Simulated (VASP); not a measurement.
# LiTaO₃, self-consistent run: which settings are enough?

LiTaO₃, R3 (no. 146), 10 atoms in the cell. RevPBE; PAW potentials Ta_pv, O, Li_sv (PBE set). VASP 6.6.1. The cell is changed on purpose: last atom moved by 0.08 Å along z, cell strained by +1.0% along z.

Wanted: energy within 10 meV/atom.

What the run is for: energy.

Caution: the series after EDIFF ran at its loose choice, so their scatter is partly unfinished convergence.

POSCAR:
```
LiTaO3
1.0
    2.5770000000      1.4878316437      4.6402766666
   -2.5770000000      1.4878316437      4.6402766666
    0.0000000000     -2.9756632874      4.6402766666
Ta O Li
2 6 2
Direct
    0.4991000000      0.4991000000      0.4991000000
    0.9991000000      0.9991000000      0.9991000000
    0.1363000000      0.7735700000      0.3807300000
    0.7735700000      0.3807300000      0.1363000000
    0.3807300000      0.1363000000      0.7735700000
    0.8807300000      0.2735700000      0.6363000000
    0.6363000000      0.8807300000      0.2735700000
    0.2735700000      0.6363000000      0.8807300000
    0.2192000000      0.2192000000      0.2192000000
    0.7250042500      0.7250042500      0.7250042500
```

The series start from Plane-wave cutoff (eV): 650; k-point mesh: 5 × 5 × 5; Precision mode (PREC): Accurate; Electronic threshold (eV): 1e-6; Bands in all (NBANDS): 50; Aspherical gradient terms in the spheres (LASPH): yes; Projection operators (LREAL): Auto, ROPT -0.00025; Electronic algorithm: ALGO=Normal; Density mixing: defaults; Support grid and gradient cutoff: ADDGRID=False GGA_COMPAT=False. Each series keeps the choices made before it, and each single choice may use up half of a tolerance.

## Plane-wave cutoff (eV)

| Plane-wave cutoff (eV) | Energy less reference (meV/atom) | SCF iterations |
|---|---|---|
| 400 | -18 | 16 |
| 500 | 5 | 16 |
| 580 | 3 | 16 |
| 650 | 1 | 16 |
| 750 | 0 | 16 |
| 880 | 0 | 16 |
| 1050 (reference) | 0 | 16 |

Chosen: 500, the loosest value from which every tighter one stays within half of the tolerance.

## k-point mesh

| k-point mesh | Energy less reference (meV/atom) | SCF iterations |
|---|---|---|
| 2 × 2 × 2 | 8 | 15 |
| 3 × 3 × 3 | 0 | 16 |
| 4 × 4 × 4 | 0 | 16 |
| 5 × 5 × 5 | 0 | 16 |
| 7 × 7 × 7 | 0 | 16 |
| 8 × 8 × 8 (reference) | 0 | 16 |

Chosen: 3 × 3 × 3.

## Precision mode (PREC)

| Precision mode (PREC) | Energy less reference (meV/atom) | SCF iterations | Time (s) |
|---|---|---|---|
| Low | 0 | 16 | 14 |
| Normal | 0 | 16 | 14 |
| Accurate (reference) | 0 | 16 | 32 |

Chosen: Low.

## Electronic threshold (eV)

| Electronic threshold (eV) | Energy less reference (meV/atom) | SCF iterations |
|---|---|---|
| 0.001 | 0 | 11 |
| 0.0001 | 0 | 13 |
| 1e-5 | 0 | 14 |
| 1e-6 | 0 | 16 |
| 1e-7 | 0 | 18 |
| 1e-8 (reference) | 0 | 20 |

Chosen: 0.001.

## Bands in all (NBANDS)

| Bands in all (NBANDS) | Energy less reference (meV/atom) | SCF iterations |
|---|---|---|
| 33 | 0 | 11 |
| 34 | 0 | 11 |
| 36 | 0 | 11 |
| 40 | 0 | 11 |
| 50 | 0 | 11 |
| 68 (reference) | 0 | 11 |

Chosen: 33.

## Aspherical gradient terms in the spheres (LASPH)

| Aspherical gradient terms in the spheres (LASPH) | Energy less reference (meV/atom) | SCF iterations |
|---|---|---|
| yes | 0 | 11 |
| no | 0 | 11 |

Chosen: yes.

## Projection operators (LREAL)

| Projection operators (LREAL) | Energy less reference (meV/atom) | SCF iterations |
|---|---|---|
| Auto, ROPT -0.005 | 1 | 11 |
| Auto, ROPT -0.002 | 0 | 11 |
| Auto, ROPT -0.001 | 0 | 11 |
| Auto, ROPT -0.0005 | 0 | 11 |
| Auto, ROPT -0.00025 | 0 | 11 |
| Auto, ROPT -0.0001 | 0 | 11 |
| False (reference) | 0 | 11 |

Chosen: Auto, ROPT -0.005.

## Electronic algorithm

| Electronic algorithm | Energy less reference (meV/atom) | SCF iterations | Time (s) |
|---|---|---|---|
| ALGO=Normal | 0 | 11 | 7.3 |
| ALGO=Fast | 0 | 16 | 8.0 |
| ALGO=VeryFast | 0 | 23 | 12 |
| ALGO=All ISEARCH=1 | 0 | 17 | 9.2 |
| ALGO=All ISEARCH=0 | 0 | 17 | 12 |
| ALGO=Damped TIME=0.4 | 1 | 25 | 11 |
| ALGO=Damped TIME=0.1 | 2 | 37 | 14 |

Chosen: ALGO=Normal.

## Density mixing

| Density mixing | Energy less reference (meV/atom) | SCF iterations | Time (s) |
|---|---|---|---|
| defaults | 0 | 11 | 7.3 |
| BMIX=0.5 | 0 | 11 | 5.9 |
| BMIX=0.0001 | 0 | 11 | 6.0 |
| AMIN=0.01 | 0 | 11 | 6.3 |
| AMIX=0.1 | 0 | 14 | 7.6 |
| MIXPRE=0 | 0 | 11 | 7.1 |
| BMIX=2.0 | 0 | 13 | 7.3 |

Chosen: defaults.

## Support grid and gradient cutoff

| Support grid and gradient cutoff | Energy less reference (meV/atom) | SCF iterations | Time (s) |
|---|---|---|---|
| ADDGRID=False GGA_COMPAT=False | 0 | 11 | 7.3 |
| ADDGRID=True GGA_COMPAT=False | 0 | 11 | 6.8 |
| ADDGRID=False GGA_COMPAT=True | -1 | 11 | 6.3 |

Chosen: ADDGRID=False GGA_COMPAT=False.

## All choices together

| Input | Energy less reference (meV/atom) | Time (s) |
|---|---|---|
| the program's defaults (naive) | 6 | 8.2 |
| chosen settings | 6 | 7.3 |
| reference settings throughout | 0 | 644 |

The tolerance is met.

## The input

INCAR:
```
SYSTEM = LiTaO3
GGA = RE
ISMEAR = 0
SIGMA = 0.03
LWAVE = .FALSE.
LCHARG = .FALSE.
ISIF = 2
PREC = Low
LASPH = .TRUE.
LREAL = Auto
ALGO = Normal
EDIFF = 0.001
NELM = 120
GGA_COMPAT = .FALSE.
ENCUT = 500
EFERMI = MIDGAP
KPAR = 4
NBANDS = 33
ROPT = -0.005 -0.005 -0.005
ADDGRID = .FALSE.
```

KPOINTS:
```
Automatic mesh
0
Gamma
  3 3 3
  0 0 0
```

Commands:
```
cat potpaw_PBE.64/Ta_pv/POTCAR potpaw_PBE.64/O/POTCAR potpaw_PBE.64/Li_sv/POTCAR > POTCAR
mpirun -np 8 vasp_std > vasp.out
```

The naive input happens to agree within the tolerance here, in 8.2 s.

The chosen input took VASP 6.6.1 7.3 s on 8 cores (Intel Xeon Platinum 8259CL @ 2.50GHz (Skylake/Cascade Lake)), a shared host.
